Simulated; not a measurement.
Debugging a calculation of HfS$_{3}$

Intended: HfS$_{3}$, PBE, plane waves and PAW. The input:

```yaml
crystal:
  lattice:
    - [5.1340115123, 0.0, 0.0]
    - [0.0, 3.59888445, 0.0]
    - [-1.205881944, 0.0, 9.0894540011]
  atoms:
    - { symbol: Hf, position: [0.28558485, 0.75, 0.65135954] }
    - { symbol: Hf, position: [0.71441515, 0.25, 0.34864046] }
    - { symbol: S, position: [0.87572904, 0.75, 0.17818478] }
    - { symbol: S, position: [0.12427096, 0.25, 0.82181522] }
    - { symbol: S, position: [0.23770236, 0.25, 0.44809899] }
    - { symbol: S, position: [0.76229764, 0.75, 0.55190101] }
    - { symbol: S, position: [0.52715722, 0.25, 0.82195145] }
    - { symbol: S, position: [0.47284278, 0.75, 0.17804855] }
total_charge: 1
basis:
  ecutwfc: 420
kpoints:
  mp_grid: { grid: [6, 8, 4] }
hamiltonian:
  xc: pbe
scf:
  occupations: { method: fixed }
output:
  forces: true
  stress: true
  eigenvalues: true
```

Command:

```bash
dft run input.yaml --threads 2 --pin off --max-ram 5120MiB --backend cpu --events-out ev --progress --plain --runs-dir out
```

Output, shortened:

```text
Error: inconsistent input (scf.occupations.method, magnetization): a σ = 0 step fill (method: fixed, or a smearing width below the step floor) cannot realise an odd electron count (87) without a locked total moment — the per-k integer fill puts the same N_el/2 bands in each spin channel …
```

Question: Name the fault and the cure.

Answer: The fault is a charge on a gapped cell under fixed occupations. An odd number of electrons can't fill whole bands in two equal spin channels. The cure is a smearing, or a spin lock.

Fix:

```diff
 scf:
-  occupations: { method: fixed }
+  occupations: { method: gaussian, width: 0.05 }
```

Result of the mended run: a pressure of 3.19 GPa, a largest force of 0.501 eV/Å.

The mended run took 23 s on 2 threads of Intel(R) Xeon(R) Processor @ 2.70GHz, on a shared host, peak memory 0.75 GiB.